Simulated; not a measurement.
MnRh:

```
Rh Mn
1.0
     3.04400    0.00000    0.00000
     0.00000    3.04400    0.00000
     0.00000    0.00000    3.04400
Rh Mn
1 1
Direct
  0.50000 0.50000 0.50000
  0.00000 0.00000 0.00000
```

Base run:

| Item | Value |
| --- | --- |
| Program | unnamed code |
| Functional | PBEsol |
| Potentials or basis | all-electron PAW datasets made for the crystal |
| Cutoff | 280 eV (chosen from the basis error) |
| k mesh | 9 × 9 × 9 |
| Occupations | fermi-dirac, width 0.05 eV |
| Spin | collinear spin, ferromagnetic start |
| Starting moments | [0.6, 4.0] μB |

Its results: pressure -10.2 GPa; net moment 4.08 μB per cell; site moments Rh +0.51; Mn +3.46 μB.

Question: The run is repeated on the same cell with these changes: potentials or basis from all-electron PAW datasets made for the crystal to all-electron LAPW, non-relativistic; cutoff from 280 eV (chosen from the basis error) to 277 eV (chosen from the basis error). What comes out?

Answer: Pressure -4.2 GPa; net moment 4.10 μB per cell; site moments Rh +0.50; Mn +3.57 μB.

Caveats: relativity is left out, which matters for the heavier elements (some runs).

The runs don't all hold the same shells in valence.

Of two timed runs behind this (PBEsol band structure; inputs of 2 atoms), the shorter needed 13 s of wall time and the longer 14 s, on 2 threads of Arm Neoverse V2. Launch command: `dft run input.yaml --threads 2 --pin off --max-ram 6144MiB --backend cpu --events-out ev --progress --plain --runs-dir out`. The hosts were shared with other jobs. The program was a development build.
